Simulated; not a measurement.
Runs of the program on CdAg. It takes space group Pm-3m (No. 221, cubic). Conventional cell: a = 3.330 Å, b = 3.330 Å, c = 3.330 Å, α = 90.00°, β = 90.00°, γ = 90.00°. Cd (site symmetry m-3m) has 8 Ag at 2.88 Å as nearest neighbours. Around Ag (site symmetry m-3m) lie 8 Cd at 2.88 Å.

```csv
level,gap on the mesh (eV),pressure (GPa),relaxed volume (Å³/atom)
r2SCAN,none,0.0,18.76
r2SCAN+D3(BJ)+ATM,none,0.0,18.49
r2SCAN+D4,none,0.0,(b)
r2SCAN+D3(BJ),none,0.0,18.30
r2SCAN+rVV10,none,0.0,(a)
```

Alike in all rows: task relaxation of cell and atoms; potentials or basis built-in PAW; no spin polarisation; cell relaxed; k mesh 8 × 8 × 8; cutoff (eV) 500; smearing fermi-dirac 0.05 eV.

Problem. Estimate the missing entries.

Solution. (a) 18.37; (b) 18.48.

Caveats: the plane-wave basis is chosen anew once the cell has moved, so the energies of steps on either side of that aren't comparable; the PAW data sets come from PBE, with cores solved anew for the run's functional, which leaves a small shift of forces and pressure; pairwise dispersion overbinds metals, which lowers pressure and volume (some runs).

A k mesh can miss the band edges, and the runs leave out spin-orbit coupling on Ag, Cd.

A gap of «none» marks a metal or a gap under the smearing width.

Not every run made on this cell is shown here.

Cost: 5 timed runs behind this (inputs of 2 atoms) took 8.1 to 11 s of wall time each (median 8.3 s), on 2 threads of Arm Neoverse V2. Among them: r2SCAN+D4 cell relaxation, 8.2 s; r2SCAN cell relaxation, 8.3 s; r2SCAN+D3(BJ) cell relaxation, 8.5 s. Each time covers all that its run computed. The hosts were shared, and the program was a development build.
